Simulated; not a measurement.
# CdS (F-43m): PBEsol against r²SCAN

```yaml
crystal:
  lattice:
    - [0.00000, 2.91228, 2.91228]
    - [2.91228, 0.00000, 2.91228]
    - [2.91228, 2.91228, 0.00000]
  atoms:
    - { symbol: Cd, position: [0.00000, 0.00000, 0.00000] }
    - { symbol: S, position: [0.75000, 0.75000, 0.75000] }
```

This cell (24.70 Å³ an atom) was relaxed by PAW under PBEsol, and each functional gets its own cell relaxed so. Quantity: elastic moduli (Hill averages, relaxed ions; θ_D from sound speeds over directions).

Runs: (1) PBEsol, all-electron LAPW, scalar-relativistic; k mesh 8×8×8, strains of ±0.005, fixed occupations, basis error target 1 meV/atom. (2) r²SCAN, all-electron LAPW, scalar-relativistic; k mesh 8×8×8, strains of ±0.003, fixed occupations, basis error target 1 meV/atom.

Under PBEsol: B = 61.5 GPa, G = 17.7 GPa, C11 = 74.5 GPa, C44 = 26.3 GPa, ν = 0.369, θ_D = 217 K.

Problem. Which way does r²SCAN move the volume, and by how much?

Solution. a = 5.879 Å, 25.39 Å³ an atom: 2.8 % larger.

Problem. What does r²SCAN give for these quantities?

Solution. 

| quantity | PBEsol | r²SCAN | change |
| --- | --- | --- | --- |
| B | 61.5 GPa | 60.4 GPa | -2 % |
| G | 17.7 GPa | 17.2 GPa | -3 % |
| C11 | 74.5 GPa | 72.8 GPa | -2 % |
| C44 | 26.3 GPa | 25.9 GPa | -2 % |
| ν | 0.369 | 0.370 | under 1 % |
| θ_D | 217 K | 215 K | under 1 % |

Known limits: constants at zero field, no piezoelectric stiffening.

Wall times with 2 atoms in the input: r2SCAN elastic-constant run, 10 min on one thread of Arm Neoverse V2; PBEsol elastic-constant run, 13 min on one thread of Arm Neoverse N1. Launch command: `dft run input.yaml --threads 1 --pin off --max-ram 2560MiB --backend cpu --events-out ev --progress --plain --runs-dir out`. The times give a sense of scale, and aren't a controlled comparison. The hosts were shared with other jobs. The program was a development build.
